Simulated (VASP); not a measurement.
# AlP (F-43m) in VASP: further runs, part 3 of 3

VASP 6.6.1. The steps go on from the part before.

## Step 5: Band structure, PBE+TS-HI

Contents of AlP.cif:

```cif
data_AlP
_cell_length_a 5.45100000
_cell_length_b 5.45100000
_cell_length_c 5.45100000
_cell_angle_alpha 90.00000000
_cell_angle_beta 90.00000000
_cell_angle_gamma 90.00000000
_space_group_name_H-M_alt 'F-43m'
_space_group_name_Hall 'F -4 2 3'
_space_group_IT_number 216
loop_
_space_group_symop_operation_xyz
'x,y,z'
'y,-x,-z'
'-x,-y,z'
'-y,x,-z'
'x,-y,-z'
'y,x,z'
'-x,y,-z'
'-y,-x,z'
'z,x,y'
'-z,y,-x'
'z,-x,-y'
'-z,-y,x'
'-z,x,-y'
'z,y,x'
'-z,-x,y'
'z,-y,-x'
'y,z,x'
'-x,-z,y'
'-y,z,-x'
'x,-z,-y'
'-y,-z,x'
'x,z,y'
'y,-z,-x'
'-x,z,-y'
'x,y+1/2,z+1/2'
'y,-x+1/2,-z+1/2'
'-x,-y+1/2,z+1/2'
'-y,x+1/2,-z+1/2'
'x,-y+1/2,-z+1/2'
'y,x+1/2,z+1/2'
'-x,y+1/2,-z+1/2'
'-y,-x+1/2,z+1/2'
'z,x+1/2,y+1/2'
'-z,y+1/2,-x+1/2'
'z,-x+1/2,-y+1/2'
'-z,-y+1/2,x+1/2'
'-z,x+1/2,-y+1/2'
'z,y+1/2,x+1/2'
'-z,-x+1/2,y+1/2'
'z,-y+1/2,-x+1/2'
'y,z+1/2,x+1/2'
'-x,-z+1/2,y+1/2'
'-y,z+1/2,-x+1/2'
'x,-z+1/2,-y+1/2'
'-y,-z+1/2,x+1/2'
'x,z+1/2,y+1/2'
'y,-z+1/2,-x+1/2'
'-x,z+1/2,-y+1/2'
'x+1/2,y,z+1/2'
'y+1/2,-x,-z+1/2'
'-x+1/2,-y,z+1/2'
'-y+1/2,x,-z+1/2'
'x+1/2,-y,-z+1/2'
'y+1/2,x,z+1/2'
'-x+1/2,y,-z+1/2'
'-y+1/2,-x,z+1/2'
'z+1/2,x,y+1/2'
'-z+1/2,y,-x+1/2'
'z+1/2,-x,-y+1/2'
'-z+1/2,-y,x+1/2'
'-z+1/2,x,-y+1/2'
'z+1/2,y,x+1/2'
'-z+1/2,-x,y+1/2'
'z+1/2,-y,-x+1/2'
'y+1/2,z,x+1/2'
'-x+1/2,-z,y+1/2'
'-y+1/2,z,-x+1/2'
'x+1/2,-z,-y+1/2'
'-y+1/2,-z,x+1/2'
'x+1/2,z,y+1/2'
'y+1/2,-z,-x+1/2'
'-x+1/2,z,-y+1/2'
'x+1/2,y+1/2,z'
'y+1/2,-x+1/2,-z'
'-x+1/2,-y+1/2,z'
'-y+1/2,x+1/2,-z'
'x+1/2,-y+1/2,-z'
'y+1/2,x+1/2,z'
'-x+1/2,y+1/2,-z'
'-y+1/2,-x+1/2,z'
'z+1/2,x+1/2,y'
'-z+1/2,y+1/2,-x'
'z+1/2,-x+1/2,-y'
'-z+1/2,-y+1/2,x'
'-z+1/2,x+1/2,-y'
'z+1/2,y+1/2,x'
'-z+1/2,-x+1/2,y'
'z+1/2,-y+1/2,-x'
'y+1/2,z+1/2,x'
'-x+1/2,-z+1/2,y'
'-y+1/2,z+1/2,-x'
'x+1/2,-z+1/2,-y'
'-y+1/2,-z+1/2,x'
'x+1/2,z+1/2,y'
'y+1/2,-z+1/2,-x'
'-x+1/2,z+1/2,-y'
loop_
_atom_site_label
_atom_site_type_symbol
_atom_site_symmetry_multiplicity
_atom_site_Wyckoff_symbol
_atom_site_fract_x
_atom_site_fract_y
_atom_site_fract_z
_atom_site_occupancy
P1 P 4 c 0.2500000000 0.2500000000 0.2500000000 1
Al1 Al 4 a 0.0000000000 0.0000000000 0.0000000000 1
```

Contents of POSCAR:

```
P  Al
 1.0000000000000000
     5.4509999999999996    0.0000000000000000    0.0000000000000000
     0.0000000000000000    5.4509999999999996    0.0000000000000000
     0.0000000000000000    0.0000000000000000    5.4509999999999996
 P   Al 
   4   4
Cartesian
  1.3627499999999999  1.3627499999999999  1.3627499999999999
  1.3627499999999999  4.0882499999999995  4.0882499999999995
  4.0882499999999995  4.0882499999999995  1.3627499999999999
  4.0882499999999995  1.3627499999999999  4.0882499999999995
  0.0000000000000000  0.0000000000000000  0.0000000000000000
  0.0000000000000000  2.7254999999999998  2.7254999999999998
  2.7254999999999998  0.0000000000000000  2.7254999999999998
  2.7254999999999998  2.7254999999999998  0.0000000000000000
```

Contents of INCAR.step1:

```
ALGO     = Fast           # electronic algorithm
EDIFF    = 1E-6           # SCF threshold, eV
ENCUT    = 900            # plane-wave cutoff, eV
GGA      = PE             # functional
ISIF     = 2              # what is computed and relaxed
ISMEAR   = -1             # smearing method
IVDW     = 21             # dispersion correction
LASPH    = T              # aspherical terms in the spheres
LCHARG   = T              # write CHGCAR
LREAL    = F              # projectors in reciprocal space
LWAVE    = F              # write WAVECAR
NELM     = 80             # most SCF steps
PREC     = Accurate       # precision mode
SIGMA    = 0.05           # smearing width, eV
```

Contents of KPOINTS.step1:

```
k-points
0
Gamma
  5 5 5
```

Contents of INCAR.step2:

```
ALGO     = Fast           # electronic algorithm
EDIFF    = 1E-6           # SCF threshold, eV
ENCUT    = 900            # plane-wave cutoff, eV
GGA      = PE             # functional
ICHARG   = 11             # starting density
ISIF     = 2              # what is computed and relaxed
ISMEAR   = 0              # smearing method
IVDW     = 21             # dispersion correction
LASPH    = T              # aspherical terms in the spheres
LCHARG   = F              # write CHGCAR
LREAL    = F              # projectors in reciprocal space
LWAVE    = F              # write WAVECAR
NELM     = 80             # most SCF steps
PREC     = Accurate       # precision mode
SIGMA    = 0.05           # smearing width, eV
```

Contents of KPOINTS.step2:

```
path GXMGRX,MR
10
line-mode
reciprocal
 0.0000000000  0.0000000000  0.0000000000  G
 0.0000000000  0.5000000000  0.0000000000  X

 0.0000000000  0.5000000000  0.0000000000  X
 0.5000000000  0.5000000000  0.0000000000  M

 0.5000000000  0.5000000000  0.0000000000  M
 0.0000000000  0.0000000000  0.0000000000  G

 0.0000000000  0.0000000000  0.0000000000  G
 0.5000000000  0.5000000000  0.5000000000  R

 0.5000000000  0.5000000000  0.5000000000  R
 0.0000000000  0.5000000000  0.0000000000  X

 0.5000000000  0.5000000000  0.0000000000  M
 0.5000000000  0.5000000000  0.5000000000  R
```

Potentials or basis: VASP PAW PBE potentials, release 64 (P_h, Al).

Started as:

```console
$ ase convert -i cif -o vasp AlP.cif POSCAR
$ cat potpaw_PBE.64/P_h/POTCAR potpaw_PBE.64/Al/POTCAR > POTCAR
$ cp INCAR.step1 INCAR
$ cp KPOINTS.step1 KPOINTS
$ mpirun -np 1 vasp_std > vasp.out
$ cp INCAR.step2 INCAR
$ cp KPOINTS.step2 KPOINTS
$ mpirun -np 1 vasp_std > vasp.out
```

OUTCAR:

```text
EDIFF = 1E-6
   ENCUT = 900
   GGA = PE
   ICHARG = 11
   ISIF = 2
   ISMEAR = 0
   IVDW = 21
   LASPH = T
   LREAL = F
   NELM = 80
   PREC = Accurate
  IVDW =  21

 ion  position               nearest neighbor table
   1  0.250  0.250  0.250-   5 2.36   6 2.36   7 2.36   8 2.36
   2  0.250  0.750  0.750-   5 2.36   6 2.36   7 2.36   8 2.36
   3  0.750  0.750  0.250-   5 2.36   6 2.36   7 2.36   8 2.36
   4  0.750  0.250  0.750-   5 2.36   6 2.36   7 2.36   8 2.36
   5  0.000  0.000  0.000-   1 2.36   2 2.36   3 2.36   4 2.36
   6  0.000  0.500  0.500-   1 2.36   2 2.36   3 2.36   4 2.36
   7  0.500  0.000  0.500-   1 2.36   2 2.36   3 2.36   4 2.36
   8  0.500  0.500  0.000-   1 2.36   2 2.36   3 2.36   4 2.36

  LATTYP: Found a simple cubic cell.
 ALAT       =     5.4510000000

  Lattice vectors:

 A1 = (   5.4510000000,   0.0000000000,   0.0000000000)
 A2 = (   0.0000000000,   5.4510000000,   0.0000000000)
 A3 = (   0.0000000000,   0.0000000000,   5.4510000000)

Analysis of symmetry for initial positions (statically):
=====================================================================
 Subroutine PRICEL returns following result:

  LATTYP: Found a face centered cubic cell.
 ALAT       =     5.4510000000

  Lattice vectors:

 A1 = (   2.7255000000,  -2.7255000000,   0.0000000000)
 A2 = (   2.7255000000,   0.0000000000,   2.7255000000)
 A3 = (   0.0000000000,  -2.7255000000,   2.7255000000)

   4 primitive cells build up your supercell.

 Routine SETGRP: Setting up the symmetry group for a
 simple cubic supercell.

 Subroutine GETGRP returns: Found 24 space group operations
 (whereof 24 operations were pure point group operations)
 out of a pool of 48 trial point group operations.

The static configuration has the point symmetry T_d .

Analysis of symmetry for dynamics (positions and initial velocities):
=====================================================================
[... 145 lines left out ...]
  volume of cell :      161.97
 maximum number of plane-waves:      9972
 NGX is ok and might be reduce to    54

 number of electron      32.0000000 magnetization

 Free energy of the ion-electron system (eV)
  ---------------------------------------------------
  ext. energy  EPLUGINS =         0.00000000
  ---------------------------------------------------
  free energy    TOTEN  =       -39.93414455 eV

  energy without entropy =      -39.93414455  energy(sigma->0) =      -39.93414455

 E-fermi :   5.1077     XC(G=0):  -9.2763

 val. band max:        4.8812414902   @ k =   0.0000   0.0000   0.0000
 cond. band min:       6.4529858809   @ k =   0.0000   0.0000   0.0000
 fundamental gap:      1.5717443907
 Fermi energy:         5.1077150182

 k-point     1 :       0.0000    0.0000    0.0000
  band No.  band energies     occupation
      1      -6.6524      2.00000
      2      -4.2934      2.00000
      3      -4.2934      2.00000
      4      -4.2934      2.00000
      5      -0.4423      2.00000
      6      -0.4423      2.00000
[... 565 lines left out ...]
     20       9.2530      0.00000
     21       9.7306      0.00000

 [... further k-points ...]

------------------------ aborting loop because EDIFF is reached ----------------------------------------

  Hirshfeld charges:
            ion         q(e)
   ------------------------------
      1     P          -0.223
      2     P          -0.223
      3     P          -0.223
      4     P          -0.223
      5     Al          0.223
      6     Al          0.223
      7     Al          0.223
      8     Al          0.223

  Tkatchenko/Scheffler method for vdW energy calculation

  Number of pair interactions contributing to vdW energy:  116032

  Edisp (eV):   -1.55309

  FORCE on cell =-STRESS in cart. coord.  units (eV):
  Direction    XX          YY          ZZ          XY          YZ          ZX
  --------------------------------------------------------------------------------------
  -------------------------------------------------------------------------------------
  Total       3.70892     3.70892     3.70892    -0.00000     0.00000    -0.00000
  in kB      36.68847    36.68847    36.68847    -0.00000     0.00000    -0.00000
  external pressure =       36.69 kB  Pullay stress =        0.00 kB

 VOLUME and BASIS-vectors are now :
 -----------------------------------------------------------------------------
  energy-cutoff  :      900.00
  volume of cell :      161.97
      direct lattice vectors                 reciprocal lattice vectors
     5.451000000  0.000000000  0.000000000     0.183452578  0.000000000  0.000000000
     0.000000000  5.451000000  0.000000000     0.000000000  0.183452578  0.000000000
     0.000000000  0.000000000  5.451000000     0.000000000  0.000000000  0.183452578

 POSITION                                       TOTAL-FORCE (eV/Angst)
 -----------------------------------------------------------------------------------
      1.36275      1.36275      1.36275         0.000000      0.000000      0.000000
      1.36275      4.08825      4.08825         0.000000      0.000000     -0.000000
      4.08825      4.08825      1.36275        -0.000000     -0.000000      0.000000
      4.08825      1.36275      4.08825         0.000000     -0.000000     -0.000000
      0.00000      0.00000      0.00000        -0.000000      0.000000     -0.000000
      0.00000      2.72550      2.72550        -0.000000      0.000000     -0.000000
      2.72550      0.00000      2.72550        -0.000000      0.000000     -0.000000
      2.72550      2.72550      0.00000        -0.000000     -0.000000     -0.000000
 -----------------------------------------------------------------------------------
    total drift:                               -0.000000      0.000000     -0.000000

  FREE ENERGIE OF THE ION-ELECTRON SYSTEM (eV)
  ---------------------------------------------------
  free  energy   TOTEN  =       -41.4872378663 eV

  energy  without entropy=      -41.4872378663  energy(sigma->0) =      -41.48723787
```

Wall time 20 min (1 thread of Intel Xeon Platinum 8488C (Sapphire Rapids), shared host); peak memory 0.6 GiB.

What came out:

| Item | Value |
| --- | --- |
| Band gap on the k mesh | 1.57 eV |
| Band gap along the path | 1.57 eV |
| Dispersion energy per atom | -0.194 eV |

Levels at the corners of the path, in eV from the valence-band top:
```csv
point,band 14,band 15,band 16,band 17,band 18,band 19
Γ,0.00,0.00,0.00,1.57,1.57,1.57
X,-1.29,-1.29,-1.29,2.87,2.87,4.09
X,-1.29,-1.29,-1.29,2.87,2.87,4.09
M,-0.84,-0.84,-0.84,3.78,3.78,3.78
M,-0.84,-0.84,-0.84,3.78,3.78,3.78
Γ,0.00,0.00,0.00,1.57,1.57,1.57
Γ,0.00,0.00,0.00,1.57,1.57,1.57
R,-0.77,-0.77,-0.77,2.84,2.84,2.84
R,-0.77,-0.77,-0.77,2.84,2.84,2.84
X,-1.29,-1.29,-1.29,2.87,2.87,4.09
M,-0.84,-0.84,-0.84,3.78,3.78,3.78
R,-0.77,-0.77,-0.77,2.84,2.84,2.84
```

Caveat: the log is that of the step along the path at fixed density, whose energy, stress, charges and moments have no meaning.

## Step 6: The reference run

An earlier run on the cell as given: functional PBE; potentials or basis VASP PAW PBE potentials, release 64 (P, Al); cutoff 520 eV; k mesh 8 × 8 × 8; occupations fermi-dirac, width 0.05 eV; no spin polarisation.

* Pressure: 2.6 GPa
* Band gap on the k mesh: 1.57 eV, indirect (least direct gap 3.35 eV)

## Step 7: Summary

| task | level | potentials or basis | cell | k mesh | cutoff (eV) | smearing | ladder | gap on the mesh (eV) | pressure (GPa) |
| --- | --- | --- | --- | --- | --- | --- | --- | --- | --- |
| band structure | r2SCAN | VASP PAW PBE potentials, release 64 (P, Al) | as given | 8 × 8 × 8 | 520 | gaussian 0.02 eV | gaps | 1.90 | 1.1 |
| band structure | TB-mBJ | VASP PAW PBE potentials, release 64 (P, Al) | as given | 8 × 8 × 8 | 520 | gaussian 0.02 eV | gaps | 2.39 | - |
| optical spectrum | PBEsol | VASP PAW PBE potentials, release 64 (P, Al) | volume scaled by 1.25 | 8 × 8 × 8 | 520 | gaussian 0.1 eV | - | 1.48 | -11.7 |
| band structure | PBE+TS-HI | VASP PAW PBE potentials, release 64 (P_h, Al) | as given | 5 × 5 × 5 | 900 | fermi-dirac 0.05 eV | - | 1.57 | - |
| single point | PBE | VASP PAW PBE potentials, release 64 (P, Al) | as given | 8 × 8 × 8 | 520 | fermi-dirac 0.05 eV | - | 1.57 | 2.6 |

Alike in all rows: no spin polarisation.

Caveats: the PAW data sets were made with another functional, which shifts forces and pressure a little (some runs); spectra need much finer meshes, so this one isn't converged (some runs); independent-particle spectra lack excitons (some runs).

Total energies depend on the potentials used, so only differences within one code and one set of settings carry meaning.

## Step 8: Against experiment

Step 2. Against the measured gap of AlP, 2.505 eV (indirect; 4.2 K; a printed reference work, data compilation), the calculated 1.90 eV is off by -0.60 eV. The value is that of r2SCAN, without temperature or zero-point motion.

Step 3. A measured gap of AlP is 2.505 eV (indirect; 4.2 K; a printed reference work, data compilation); the calculated 2.39 eV misses it by -0.11 eV. The value is that of TB-mBJ, without temperature or zero-point motion.

Step 5. Measured gap of AlP: 2.45 eV (300 K; a printed reference work, monograph). This calculation gives 1.57 eV (-0.88 eV). 2 values of this kind are on record (2.45 to 2.505 eV); this one was drawn at random. The value is that of PBE+TS-HI, without temperature or zero-point motion. Semilocal functionals fall short of measured gaps as a rule.
